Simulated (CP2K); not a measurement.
A run of CP2K 2026.2:

The input zrs_workfunction.inp:

```
&GLOBAL
  PROJECT zrs_workfunction
  RUN_TYPE ENERGY_FORCE
  PRINT_LEVEL LOW
&END GLOBAL
&FORCE_EVAL
  METHOD QS
  &DFT
    BASIS_SET_FILE_NAME BASIS_MOLOPT_UZH
    POTENTIAL_FILE_NAME POTENTIAL_UZH
    &MGRID
      CUTOFF 450
      REL_CUTOFF 60
      NGRIDS 4
    &END MGRID
    &QS
      METHOD GPW
      EPS_DEFAULT 1.0E-10
    &END QS
    &KPOINTS
      SCHEME MONKHORST-PACK 8 8 1
      GAMMA_CENTERED T
      SYMMETRY T
      SYMMETRY_BACKEND SPGLIB
    &END KPOINTS
    &SCF
      SCF_GUESS ATOMIC
      EPS_SCF 1.0E-6
      MAX_SCF 100
      ADDED_MOS 34
      CHOLESKY OFF
      EPS_EIGVAL 1.0E-7
      &DIAGONALIZATION ON
        ALGORITHM STANDARD
      &END DIAGONALIZATION
      &MIXING ON
        METHOD BROYDEN_MIXING
        ALPHA 0.2
        BETA 1.5
        NBUFFER 8
      &END MIXING
      &SMEAR ON
        METHOD FERMI_DIRAC
        ELECTRONIC_TEMPERATURE 580.23
      &END SMEAR
    &END SCF
    &XC
      &XC_FUNCTIONAL PBE
      &END XC_FUNCTIONAL
    &END XC
    &PRINT
      &KPOINTS ON
      &END KPOINTS
      &MULLIKEN ON
      &END MULLIKEN
      &MO ON
        ENERGIES T
        OCCUPATION_NUMBERS T
        &EACH
          QS_SCF 0
        &END EACH
        ADD_LAST NUMERIC
      &END MO
      &LOWDIN ON
      &END LOWDIN
      &HIRSHFELD ON
        SHAPE_FUNCTION DENSITY
      &END HIRSHFELD
      &E_DENSITY_CUBE ON
        STRIDE 1
      &END E_DENSITY_CUBE
      &V_HARTREE_CUBE ON
        STRIDE 1
      &END V_HARTREE_CUBE
      &ELF_CUBE ON
        STRIDE 1
      &END ELF_CUBE
    &END PRINT
  &END DFT
  &SUBSYS
    &CELL
      A 3.5500000000 0.0000000000 0.0000000000
      B 0.0000000000 3.5500000000 0.0000000000
      C 0.0000000000 0.0000000000 25.2222000000
      PERIODIC XYZ
    &END CELL
    &COORD
      SCALED
      S   0.0000000000 0.5000000000 0.2973570902
      Zr  0.5000000000 0.0000000000 0.3273782620
      Zr  0.0000000000 0.5000000000 0.4224453061
      S   0.5000000000 0.0000000000 0.4524664779
      S   0.0000000000 0.5000000000 0.5475335221
      Zr  0.5000000000 0.0000000000 0.5775546939
      Zr  0.0000000000 0.5000000000 0.6726217380
      S   0.5000000000 0.0000000000 0.7026429098
    &END COORD
    &KIND S
      BASIS_SET TZVP-MOLOPT-PBE-GTH-q6
      POTENTIAL GTH-PBE-q6
    &END KIND
    &KIND Zr
      BASIS_SET TZVP-MOLOPT-PBE-GTH-q12
      POTENTIAL GTH-PBE-q12
    &END KIND
    &PRINT
      &ATOMIC_COORDINATES ON
      &END ATOMIC_COORDINATES
      &CELL ON
      &END CELL
    &END PRINT
  &END SUBSYS
  &PRINT
    &FORCES ON
    &END FORCES
  &END PRINT
&END FORCE_EVAL
```

Potentials or basis: POTENTIAL_UZH S GTH-PBE-q6, Zr GTH-PBE-q12; TZVP-MOLOPT-PBE-GTH basis.

Command:

```console
$ OMP_NUM_THREADS=1 mpirun -n 2 cp2k.psmp -i zrs_workfunction.inp -o zrs_workfunction.out
```

Hardware: 2 MPI ranks on Arm Neoverse V2, on a shared host.

Problem. Estimate the wall time of this run.

Solution. Wall time 92 s on 2 MPI ranks on Arm Neoverse V2 (shared host). Counts: scf iterations 32, k points 15, basis 208, bands 70, force evaluations 1.
